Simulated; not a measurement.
Zn(CH3)2 on a (001) slab of WS2 (R3m (No. 160)), 3 planes, outer planes S (top) and S (bottom), 1 a cell of 77.7 Å², relaxed and still whole (its atoms last):

```
CELL_PARAMETERS angstrom
9.47161 0.00000 0.00000
-4.73580 8.20265 0.00000
0.00000 0.00000 23.67297
ATOMIC_POSITIONS crystal
S 0.44444 0.22222 0.33794
S 0.44444 0.55556 0.33794
S 0.44444 0.88889 0.33794
S 0.77778 0.22222 0.33794
S 0.77778 0.55556 0.33794
S 0.77778 0.88889 0.33794
S 0.11111 0.22222 0.33794
S 0.11111 0.55556 0.33794
S 0.11111 0.88889 0.33794
W 0.22228 0.11108 0.40458
W 0.22235 0.44462 0.40451
W 0.22224 0.77775 0.40455
W 0.55559 0.11108 0.40455
W 0.55555 0.44447 0.40459
W 0.55554 0.77781 0.40443
W 0.88876 0.11100 0.40458
W 0.88887 0.44444 0.40461
W 0.88883 0.77776 0.40459
S 0.44454 0.22208 0.47115
S 0.44462 0.55604 0.47099
S 0.44450 0.88882 0.47119
S 0.77777 0.22215 0.47124
S 0.77770 0.55559 0.47128
S 0.77724 0.88856 0.47104
S 0.11127 0.22253 0.47105
S 0.11119 0.55555 0.47122
S 0.11121 0.88878 0.47115
Zn 0.17362 0.19895 0.60592
C 0.96434 0.00079 0.60852
H 0.86783 0.02074 0.59144
H 0.96510 0.90325 0.58366
H 0.93145 0.95708 0.65218
C 0.38296 0.39673 0.61035
H 0.42920 0.41705 0.65395
H 0.47384 0.39096 0.58309
H 0.37405 0.50345 0.59742
```

Level of theory: DFT PBE+D3(BJ), scalar-relativistic, plane waves, PAW. Cutoff 420 eV; k points 2×2×1 on the computed 36-atom cell (Γ-centred); Gaussian smearing, width 0.05 eV; no spin polarisation. A dipole correction removes the field between periodic images along c.

It binds with 0.43 eV a molecule against the clean slab and the free molecule (no zero-point or thermal terms); its shortest contact is H–S 3.04 Å. Take first-order desorption with no barrier to adsorption, no reaction on the face and an assumed prefactor of 10^13 s⁻¹.

(1) How long does a molecule stay at 300 K?

(2) Where does its peak lie in a desorption experiment heated at 5 K/s?

(3) Is this physisorption or chemisorption?

Answers

(1) τ = ν⁻¹·exp(E/k_BT) with k_BT = 0.0259 eV: E/k_BT = 16.6, so τ ≈ 2×10^-6 s. At about one hit a site a second (10⁻⁶ mbar) the coverage is near τ × 1 s⁻¹, so a layer needs roughly 6×10^-1 mbar.

(2) The peak obeys E/(k_B·T_p²) = (ν/β)·exp(−E/k_BT_p). Solving gives T_p ≈ 166 K (E/k_BT_p = 30.0). An error of 0.1 eV in E moves it by about 39 K, and larger molecules have larger prefactors, which lowers it.

(3) The tightest contact, Zn–S 3.27 Å, is 1.44 times the sum of covalent radii, and deformation and lateral interaction add up to +0.01 eV; under 0.01 e cross the plane between them. This is physisorption.

The reference crystal is a form of WS2, which isn't its usual structure.

Wall times, where recorded: PBE+D3(BJ) single point (3 runs, 9 to 36 atoms), 3.2 to 18 s each on 8 threads; PBE+D3(BJ) cell relaxation (3 atoms), 29 s on one thread; PBE+D3(BJ) relaxation (4 runs, 9 to 36 atoms), 21 s to 5.5 min each on 4 to 8 threads. They ran on various AMD EPYC and Intel Xeon processors. Launch command of the longest: `dft run input.yaml --threads 8 --pin off --max-ram 20480MiB --backend cpu --events-out ev --progress --plain --runs-dir out`. Each time covers all that its run computed. The hosts were shared with other jobs. The program was a development build.
